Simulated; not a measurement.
NaB3H8: field gradients at two levels of theory

Cell: a computed structure from the Materials Project (it need not be an observed phase), atoms as given.

Space group Pmn2_1 (No. 31); a = 8.1508, b = 5.7501, c = 4.6848 Å.

```csv
site,Wyckoff,site symmetry,x,y,z
Na,2a,m..,0.5000,0.5491,0.5901
B3,4b,1,0.3909,0.2572,0.0958
B7,2a,m..,0.5000,0.9999,0.1933
H9,4b,1,0.3350,0.2860,0.8589
H13,4b,1,0.3291,0.3801,0.2768
H17,4b,1,0.3301,0.0598,0.1597
H21,2a,m..,0.5000,0.9520,0.4449
H23,2a,m..,0.5000,0.8343,0.0329
```

One atom of each set is listed.

First run. Computed with an electronic-structure code: DFT, PBE, plane waves and PAW, scalar-relativistic, 420 eV cutoff, Γ-centred 4×5×7 k-points, Fermi–Dirac smearing 0.05 eV.

| site | V_zz (10²¹ V/m²) | η |
| --- | --- | --- |
| Na | -0.24 | 0.54 |
| B3 | 1.03 | 0.33 |
| B7 | 1.88 | 0.71 |
| H9 | 1.87 | 0.03 |
| H13 | 1.88 | 0.08 |
| H17 | 1.14 | 0.89 |
| H21 | 1.88 | 0.03 |
| H23 | 1.93 | 0.01 |

Second run. The same atoms and settings, except that the functional is r2SCAN and the cutoff is 500 eV.

**Question.** What does the second run give?

**Answer.** 

```tsv
site	V_zz	η	change of V_zz
Na	-0.24	0.74	0.00
B3	1.03	0.30	0.00
B7	1.89	0.70	+0.01
H9	1.87	0.03	0.00
H13	1.87	0.08	-0.01
H17	1.14	0.90	0.00
H21	1.87	0.03	-0.01
H23	1.93	0.01	0.00
```

No V_zz moves by more than 0.01. Where |V_zz| stays above 0.1, η moves most on Na, from 0.54 to 0.74.

Time and hardware: of two timed runs behind this (inputs of 24 atoms), the shorter needed 51 s of wall time and the longer 1.7 min, on one thread of Arm Neoverse V1. Launch command: `dft run input.yaml --threads 1 --pin off --max-ram 2560MiB --backend cpu --events-out ev --progress --plain --runs-dir out`. The hosts were shared, and the program was a development build.
